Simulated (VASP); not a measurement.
# Al2O3 (P-3m1) in VASP: notebook, part 2 of 2

VASP 6.6.1. The steps go on from the part before.

### 3 EvGW0 quasiparticle levels, LDA

Input file POSCAR:

```
Al2O3
1.0
    3.0174825440      0.0000000000      0.0000000000
   -1.5087412720      2.6132165386      0.0000000000
    0.0000000000      0.0000000000      7.5746360022
Al O
2 3
Direct
    0.0000000000      0.0000000000      0.7220490000
    0.0000000000      0.0000000000      0.2779510000
    0.0000000000      0.0000000000      0.5000000000
    0.6666666667      0.3333333333      0.8005460000
    0.3333333333      0.6666666667      0.1994540000
```

Input file INCAR.step1:

```
ALGO = Fast
EDIFF = 1E-8
ENCUT = 500
ISMEAR = 0
KPAR = 4
LASPH = True
LCHARG = False
LREAL = False
LWAVE = True
NELM = 60
PREC = Accurate
SIGMA = 0.01
```

Input file INCAR.step2:

```
ALGO = Exact
EDIFF = 1E-8
ENCUT = 500
ISMEAR = 0
ISTART = 1
KPAR = 4
LASPH = True
LCHARG = False
LOPTICS = True
LREAL = False
LWAVE = True
NBANDS = 261
NELM = 1
PREC = Accurate
SIGMA = 0.01
```

Input file INCAR.step3:

```
ALGO = EVGW0
EDIFF = 1E-8
ENCUT = 500
ENCUTGW = 150
ISMEAR = 0
ISTART = 1
KPAR = 4
LASPH = True
LCHARG = False
LREAL = False
LWAVE = False
NBANDS = 261
NBANDSGW = 20
NELMGW = 4
NOMEGA = 50
PREC = Accurate
PRECFOCK = Fast
SIGMA = 0.01
```

Input file KPOINTS:

```
k-points
0
Gamma
  6 6 2
```

Potentials or basis: VASP PAW LDA potentials, release 64 (Al_GW, O_GW).

On the command line:

```console
cat potpaw_LDA.64/Al_GW/POTCAR potpaw_LDA.64/O_GW/POTCAR > POTCAR
cp INCAR.step1 INCAR
mpirun -np 4 vasp_std > vasp.out
cp INCAR.step2 INCAR
mpirun -np 4 vasp_std > vasp.out
cp INCAR.step3 INCAR
mpirun -np 4 vasp_std > vasp.out
```

OUTCAR:

```text
EDIFF = 1E-8
   ENCUT = 500
   ENCUTGW = 150
   ISMEAR = 0
   ISTART = 1
   LASPH = True
   LREAL = False
   NELMGW = 4
   PREC = Accurate
   PRECFOCK = Fast

 ion  position               nearest neighbor table
   1  0.000  0.000  0.722-   3 1.68   4 1.84   4 1.84   4 1.84
   2  0.000  0.000  0.278-   3 1.68   5 1.84   5 1.84   5 1.84
   3  0.000  0.000  0.500-   1 1.68   2 1.68
   4  0.667  0.333  0.801-   1 1.84   1 1.84   1 1.84
   5  0.333  0.667  0.199-   2 1.84   2 1.84   2 1.84

  LATTYP: Found a hexagonal cell.
 ALAT       =     3.0174825440
 C/A-ratio  =     2.5102501478

  Lattice vectors:

 A1 = (   3.0174825440,   0.0000000000,   0.0000000000)
 A2 = (  -1.5087412720,   2.6132165386,   0.0000000000)
 A3 = (   0.0000000000,   0.0000000000,   7.5746360022)

Analysis of symmetry for initial positions (statically):
=====================================================================
 Subroutine PRICEL returns:
 Original cell was already a primitive cell.

 Routine SETGRP: Setting up the symmetry group for a
 hexagonal supercell.

 Subroutine GETGRP returns: Found 12 space group operations
 (whereof 12 operations were pure point group operations)
 out of a pool of 24 trial point group operations.

The static configuration has the point symmetry D_3d.

Analysis of symmetry for dynamics (positions and initial velocities):
=====================================================================
 Subroutine PRICEL returns:
 Original cell was already a primitive cell.

 Routine SETGRP: Setting up the symmetry group for a
 hexagonal supercell.

 Subroutine GETGRP returns: Found 12 space group operations
 (whereof 12 operations were pure point group operations)
 out of a pool of 24 trial point group operations.

The dynamic configuration has the point symmetry D_3d.

 Subroutine INISYM returns: Found 12 space group operations
 (whereof 12 operations are pure point group operations),
 and found     1 'primitive' translations

----------------------------------------------------------------------------------------

                                     Primitive cell

  volume of cell :      59.7285

  direct lattice vectors                    reciprocal lattice vectors
     3.017482544  0.000000000  0.000000000     0.331402083  0.191335082  0.000000000
    -1.508741272  2.613216539  0.000000000     0.000000000  0.382670163  0.000000000
     0.000000000  0.000000000  7.574636002     0.000000000  0.000000000  0.132019545

  length of vectors
     3.017482544  3.017482544  7.574636002     0.382670163  0.382670163  0.132019545

  position of ions in fractional coordinates (direct lattice)
     0.000000000  0.000000000  0.722049000
     0.000000000  0.000000000  0.277951000
     0.000000000  0.000000000  0.500000000
     0.666666667  0.333333333  0.800546000
     0.333333333  0.666666667  0.199454000

  ion indices of the primitive-cell ions
   primitive index   ion index
                 1           1
                 2           2
                 3           3
                 4           4
                 5           5

----------------------------------------------------------------------------------------

 KPOINTS: k-points

Automatic generation of k-mesh.
 Grid dimensions read from file:
 generate k-points for:    6    6    2

 Generating k-lattice:

  Cartesian coordinates                     Fractional coordinates (reciprocal lattice)
     0.055233680  0.031889180  0.000000000     0.166666667  0.000000000  0.000000000
     0.000000000  0.063778361  0.000000000     0.000000000  0.166666667  0.000000000
     0.000000000  0.000000000  0.066009773     0.000000000  0.000000000  0.500000000

  Length of vectors
     0.063778361  0.063778361  0.066009773

  Shift w.r.t. Gamma in fractional coordinates (k-lattice)
     0.000000000  0.000000000  0.000000000

 Subroutine IBZKPT returns following result:
 ===========================================

 Found     14 irreducible k-points:

 Following reciprocal coordinates:
            Coordinates               Weight
  0.000000  0.000000  0.000000      1.000000
  0.166667  0.000000  0.000000      6.000000
  0.333333  0.000000  0.000000      6.000000
  0.500000  0.000000  0.000000      3.000000
  0.166667  0.166667  0.000000      6.000000
  0.333333  0.166667  0.000000     12.000000
  0.333333  0.333333  0.000000      2.000000
  0.000000  0.000000  0.500000      1.000000
  0.166667  0.000000  0.500000      6.000000
  0.333333  0.000000  0.500000      6.000000
  0.500000  0.000000  0.500000      3.000000
  0.166667  0.166667  0.500000      6.000000
  0.333333  0.166667  0.500000     12.000000
  0.333333  0.333333  0.500000      2.000000
   k-points           NKPTS =     14   k-points in BZ     NKDIM =     72   number of bands    NBANDS=    261
   number of dos      NEDOS =    301   number of ions     NIONS =      5
   total plane-waves  NPLWV =  32256
   dimension x,y,z NGX =    24 NGY =   24 NGZ =   56
   dimension x,y,z NGXF=    48 NGYF=   48 NGZF=  112
   ions per type =               2   3
   NGX,Y,Z   is equivalent  to a cutoff of  13.22, 13.22, 12.29 a.u.
   NGXF,Y,Z  is equivalent  to a cutoff of  26.45, 26.45, 24.58 a.u.
 SYSTEM =  unknown system
   PREC   = accura    normal or accurate (medium, high low for compatibility)
   ISTART =      1    job   : 0-new  1-cont  2-samecut
   ICHARG =      0    charge: 1-file 2-atom 10-const
   ISPIN  =      1    spin polarized calculation?
   LNONCOLLINEAR =      F non collinear calculations
   LSORBIT =      F    spin-orbit coupling
   LASPH  =      T    aspherical Exc in radial PAW
   ENCUT  =  500.0 eV  36.75 Ry    6.06 a.u.   5.50  5.50 13.81*2*pi/ulx,y,z
   NELM   =     60;   NELMIN=  2; NELMDL=  0     # of ELM steps
   EDIFF  = 0.1E-07   stopping-criterion for ELM
   LREAL  =      F    real-space projection
   EDIFFG = 0.1E-06   stopping-criterion for IOM
   NSW    =      0    number of steps for IOM
   IBRION =     -1    ionic relax: 0-MD 1-quasi-New 2-CG
   NFREE  =      0    steps in history (QN), initial steepest desc. (CG)
   ISIF   =      0    stress and relaxation
   ISYM   =      3    0-nonsym 1-usesym 2-fastsym
   POTIM  = 0.5000    time-step for ionic-motion
   TEBEG  =    0.0;   TEEND  =   0.0 temperature during run
   PSTRESS=    0.0 pullay stress
   NELECT =      24.0000    total number of electrons
   NUPDOWN=      -1.0000    fix difference up-down
   EMIN   =  10.00;   EMAX   =-10.00  energy-range for DOS
   EFERMI =   0.00;   METHOD = LEGACY
   ISMEAR =     0;   SIGMA  =   0.01  broadening in eV -4-tet -1-fermi 0-gaus
   EFERMI_NEDOS =   21; number of points for ismear=-14 and -15
   IALGO  =     38    algorithm
   IMIX   =      4    mixing-type and parameters
     AMIX     =   0.40;   BMIX     =  1.00
     AMIX_MAG =   1.60;   BMIX_MAG =  1.00
  volume/ion in A,a.u.               =      11.95        80.61
  Fermi-wavevector in a.u.,A,eV,Ry     =   1.208049  2.282882 19.856107  1.459383
  Thomas-Fermi vector in A             =   2.343669
   LORBIT       =      0    0 simple, 1 ext, 2 COOP (PROOUT), +10 PAW based schemes
   GGA     = CA    functional components
   LHFCALC =     T    Hartree Fock is set to
   PRECFOCK=fast      Normal, Fast or Accurate (Low or Medium for compatibility)
   ENCUT4O =  -1.0   cutoff for four orbital integrals eV
   NKREDX  =     1    reduce k-point grid by
   NKREDY  =     1    reduce k-point grid by
   NKREDZ  =     1    reduce k-point grid by
   AEXX    =    1.0000 exact exchange contribution
   HFSCREEN=    0.0000 screening length (either q_TF or 0.3 A-1)
   HFSCREENC=   0.0000 screening length for correlation (either q_TF or 0.3 A-1)
   ENCUTFOCK=  -1.0 apply spherical cutoff to Coloumb kernel
   IVDW    =     0    specifies the selected vdW correction
   LEPSILON=     F    determine dielectric tensor
   LRPA    =     F    only Hartree local field effects (RPA)
   LRPAFORCE           =     F    calculate RPA forces
   ENCUTGW             = 150.0    cutoff for response function in eV
   ENCUTGWSOFT         = 120.0    soft cutoff for Coulomb kernel in GW response function in eV
   ENCUTLF             =  -1.0    cutoff for local field effects
   NELMGW              =     4    number of iterations in solving QP/BSE equation
   NELMHF              =     1    number of iterations in the inner HF iteration
   NKREDLFX            =     1    NKREDLFY  =   1   NKREDLFZ  =   1
 non-spin polarized calculation
 Gauss-broadening in eV      SIGMA  =   0.01
  energy-cutoff  :      500.00
  volume of cell :       59.73
 maximum number of plane-waves:      1564
 NGX is ok and might be reduce to    24
  NGX = 14; NGY = 14; NGZ = 36
   NGX = 11   NGY = 11   NGZ = 27
 maximum number of plane-waves:       267
 NGX is ok and might be reduce to    14

 QP shifts <psi_nk| G(iteration)W_0 |psi_nk>: iteration 1
 for sc-GW calculations column KS-energies equals QP-energies in previous step
 and V_xc(KS)=  KS-energies - (<T + V_ion + V_H > + <T+V_H+V_ion>^1  + <V_x>^1)

 k-point   1 :       0.0000    0.0000    0.0000
  band No.  KS-energies  QP-energies   sigma(KS)   V_xc(KS)     V^pw_x(r,r')   Z            occupation Imag(sigma)

      1     -16.4333     -18.7862     -21.5014     -18.1697     -29.9935       0.7062       2.0000       1.1506
      2     -16.2258     -18.5788     -21.8184     -18.4750     -30.2505       0.7038       2.0000       1.0898
      3     -13.6879     -15.9077     -22.1454     -18.9363     -30.7538       0.6917       2.0000       1.0003
      4      -3.0053      -4.5701     -18.3572     -16.2272     -22.7134       0.7347       2.0000       0.1840
      5      -1.6232      -3.2540     -18.1554     -16.0006     -22.2342       0.7568       2.0000       0.1336
      6      -0.8218      -2.1822     -21.0371     -19.2812     -24.7801       0.7748       2.0000       0.1056
[... 12 lines left out ...]
     19      14.6916      16.5800      -8.0069     -10.3287      -3.3831       0.8134       0.0000      -0.1337
     20      15.0700      16.9339      -8.1141     -10.4248      -3.4504       0.8066       0.0000      -0.1690
[... 1306 lines left out ...]
      1     -18.4612     -18.4968     -22.6210       4.1092     -31.1428       0.7039       2.0000       1.1476
      2     -18.4612     -18.4968     -22.6210       4.1092     -31.1428       0.7039       2.0000       1.1476
      3     -16.1275     -16.1684     -22.4110       6.2258     -31.1978       0.7098       2.0000       1.1398
      4      -5.7273      -5.7432     -18.1906      12.4421     -22.3349       0.7492       2.0000       0.1696
      5      -5.2947      -5.3094     -18.1719      12.8579     -22.1432       0.7604       2.0000       0.1535
      6      -5.2947      -5.3094     -18.1719      12.8579     -22.1432       0.7604       2.0000       0.1535
[... 12 lines left out ...]
     19      15.8743      15.8770      -8.3253      24.2029      -3.5947       0.8018       0.0000      -0.1491
     20      16.3250      16.3275     -10.5988      26.9269      -5.8838       0.7937       0.0000      -0.1581
```

Wall time 23 min (4 MPI ranks of Intel Xeon Platinum 8488C (Sapphire Rapids), shared host); peak memory 1 GiB.

What came out:

```
Band gap on the k mesh, mean-field level : 2.21 eV, direct
Quasiparticle gap                        : 5.15 eV
Least direct quasiparticle gap           : 5.15 eV
```

Quasiparticle gap after each update of the energies (eV): 4.66, 5.06, 5.13, 5.15

Caveat: the cutoff is under 1.25 times the usual one of these potentials, so pressure, stress and relaxed cells hold a basis-set (Pulay) error; bands, screening cutoff and mesh are small and nothing is extrapolated, so the quasiparticle values aren't converged.

### 4 Band structure, AM05+D4 (atoms moved at random, drawn with an rms of 0.15 Å)

Input file run.py:

```python
from ase.calculators.vasp import Vasp
from ase.dft.bandgap import bandgap
from ase.io import read

atoms = read('Al2O3.xyz')
calc = Vasp(
    directory='calc',
    xc='am05',
    pp='PBE',
    setups='gw',
    prec='Accurate',
    encut=600,
    ediff=1e-06,
    ismear=-1,
    sigma=0.02,
    lreal=False,
    lasph=True,
    nelm=100,
    algo='Normal',
    isif=2,
    lwave=False,
    lcharg=True,
    ivdw=13,
    nelmin=8,
    kpts=[10, 10, 4],
    gamma=True,
)
atoms.calc = calc

print('energy (eV):', atoms.get_potential_energy())
print('free energy (eV):', atoms.get_potential_energy(force_consistent=True))
efermi = calc.get_fermi_level()
print('Fermi level (eV):', efermi)
path = atoms.cell.bandpath(npoints=60, eps=1e-4)
print('path:', path.path)
calc.set(kpts=path.kpts, reciprocal=True, icharg=11, isym=0, lcharg=False)
calc.calculate(atoms)
print('gap on the path (eV):', bandgap(calc, efermi=efermi)[0])
print('direct gap on the path (eV):', bandgap(calc, efermi=efermi, direct=True)[0])
```

Input file Al2O3.xyz:

```xyz
5
Lattice="3.0174825440 0.0000000000 0.0000000000 -1.5087412720 2.6132165386 0.0000000000 0.0000000000 0.0000000000 7.5746360022" Properties=species:S:1:pos:R:3 pbc="T T T"
Al    -0.0892676948     -0.0401886571      5.4286810257
Al     0.0758640374      0.1039720464      2.0816690408
O     -0.0387248622     -0.0471450396      3.8592164460
O      1.5963493514      0.7942741008      6.1712528915
O     -0.0696570758      1.6320242852      1.6201010213
```

Potentials or basis: VASP PAW PBE potentials, release 64 (Al_GW, O_GW).

On the command line:

```console
python run.py
```

What it wrote:

```text
energy (eV): -36.43233378
free energy (eV): -36.43233378
Fermi level (eV): 3.40458775
path: GMKGALHA,LM,KH
gap on the path (eV): 2.3058000000000005
direct gap on the path (eV): 2.3058000000000005
```

OUTCAR:

```text
ENCUT = 600.000000
   EDIFF = 1.00e-06
   GGA = AM
   PREC = Accurate
   ICHARG = 11
   ISIF = 2
   ISMEAR = -1
   ISYM = 0
   NELM = 100
   NELMIN = 8
   IVDW = 13
   LASPH = .TRUE.
   LREAL = .FALSE.

 ion  position               nearest neighbor table
[... 615 lines left out ...]
  external pressure =       96.00 kB  Pullay stress =        0.00 kB

 VOLUME and BASIS-vectors are now :
 -----------------------------------------------------------------------------
  energy-cutoff  :      600.00
  volume of cell :       59.73
      direct lattice vectors                 reciprocal lattice vectors
     3.017482544  0.000000000  0.000000000     0.331402083  0.191335082  0.000000000
    -1.508741272  2.613216539  0.000000000     0.000000000  0.382670163  0.000000000
     0.000000000  0.000000000  7.574636002     0.000000000  0.000000000  0.132019545

 POSITION                                       TOTAL-FORCE (eV/Angst)
 -----------------------------------------------------------------------------------
      1.41947      2.57303      5.42868         1.077884     -1.136042      4.924127
      0.07586      0.10397      2.08167         0.353826     -4.913139      3.436193
      1.47002      2.56607      3.85922         0.252294      0.077607     -5.742915
      1.59635      0.79427      6.17125        -1.226921      1.184673     -1.444980
     -0.06966      1.63202      1.62010        -0.457083      4.786901     -1.172425
 -----------------------------------------------------------------------------------
    total drift:                               -0.045321      0.004859     -0.040527

  FREE ENERGIE OF THE ION-ELECTRON SYSTEM (eV)
  ---------------------------------------------------
  free  energy   TOTEN  =       -35.5250551379 eV

  energy  without entropy=      -35.5250551378  energy(sigma->0) =      -35.52505514
```

INCAR:

```text
ENCUT = 600.000000
SIGMA = 0.020000
EDIFF = 1.00e-06
ALGO = Normal
GGA = AM
PREC = Accurate
ICHARG = 11
ISIF = 2
ISMEAR = -1
ISYM = 0
NELM = 100
NELMIN = 8
IVDW = 13
LASPH = .TRUE.
LCHARG = .FALSE.
LWAVE = .FALSE.
LREAL = .FALSE.
```

Wall time 2.6 min (1 thread of Intel Xeon Platinum 8488C (Sapphire Rapids), shared host); peak memory 0.21 GiB.

Results:

* Band gap along the path: 2.31 eV, direct
* Dispersion energy per atom: -0.114 eV

Levels at the corners of the path, in eV from the Fermi level:
```csv
point,band 10,band 11,band 12,band 13,band 14,band 15
Γ,-2.59,-0.52,-0.48,1.83,3.93,7.00
M,-3.38,-2.10,-0.98,4.26,6.07,7.58
K,-3.41,-1.99,-1.65,6.06,6.56,7.06
Γ,-2.59,-0.52,-0.48,1.83,3.93,7.00
A,-2.60,-0.52,-0.48,2.50,3.25,7.77
L,-3.42,-2.12,-0.97,4.68,5.50,7.62
H,-3.35,-2.07,-1.72,6.05,6.58,7.08
A,-2.60,-0.52,-0.48,2.50,3.25,7.77
L,-3.42,-2.12,-0.97,4.68,5.50,7.62
M,-3.38,-2.10,-0.98,4.26,6.07,7.58
K,-3.41,-1.99,-1.65,6.06,6.56,7.06
H,-3.35,-2.07,-1.72,6.05,6.58,7.08
```

Caveat: the log is that of the step along the path at fixed density, whose energy, stress, charges and moments have no meaning; the PAW data sets were made with another functional, which shifts forces and pressure a little.

### 5 The reference run

An earlier run on the cell as given: functional PBE; potentials or basis VASP PAW PBE potentials, release 64 (Al, O); cutoff 520 eV; k mesh 10 × 10 × 4; occupations fermi-dirac, width 0.05 eV; no spin polarisation.

* Pressure: -0.5 GPa
* Largest force: 0.091 eV/Å
* Band gap on the k mesh: 2.29 eV, direct

### 6 The runs side by side

| task | level | potentials or basis | cell | k mesh | cutoff (eV) | smearing | ladder | grid for exact exchange (PRECFOCK) | exchange at q = 0 | GW scheme | GW iterations | other keys | gap on the mesh (eV) | pressure (GPa) | largest force (eV/Å) |
| --- | --- | --- | --- | --- | --- | --- | --- | --- | --- | --- | --- | --- | --- | --- | --- |
| band structure | PBE0 | VASP PAW PBE potentials, release 64 (Al, O) | as given | 6 × 6 × 2 | 520 | gaussian 0.02 eV | gaps | Fast | truncated | - | - | - | 4.66 | -5.5 | 0.44 |
| evGW0 quasiparticle levels | LDA | VASP PAW LDA potentials, release 64 (Al_GW, O_GW) | as given | 6 × 6 × 2 | 500 | gaussian 0.01 eV | free | - | - | evGW0 | 4 | - | - | - | - |
| band structure | AM05+D4 | VASP PAW PBE potentials, release 64 (Al_GW, O_GW) | atoms moved at random, drawn with an rms of 0.15 Å | 10 × 10 × 4 | 600 | fermi-dirac 0.02 eV | - | - | - | - | - | NELMIN = 8 | - | - | - |
| single point | PBE | VASP PAW PBE potentials, release 64 (Al, O) | as given | 10 × 10 × 4 | 520 | fermi-dirac 0.05 eV | - | - | - | - | - | - | 2.29 | -0.5 | 0.09 |

Alike in all rows: no spin polarisation.

Caveats: the PAW data sets were made with another functional, which shifts forces and pressure a little (some runs); the cutoff is under 1.25 times the usual one of these potentials, so pressure, stress and relaxed cells hold a basis-set (Pulay) error (some runs); bands, screening cutoff and mesh are small and nothing is extrapolated, so the quasiparticle values aren't converged (some runs).

Total energies depend on the potentials used, so only differences within one code and one set of settings carry meaning.
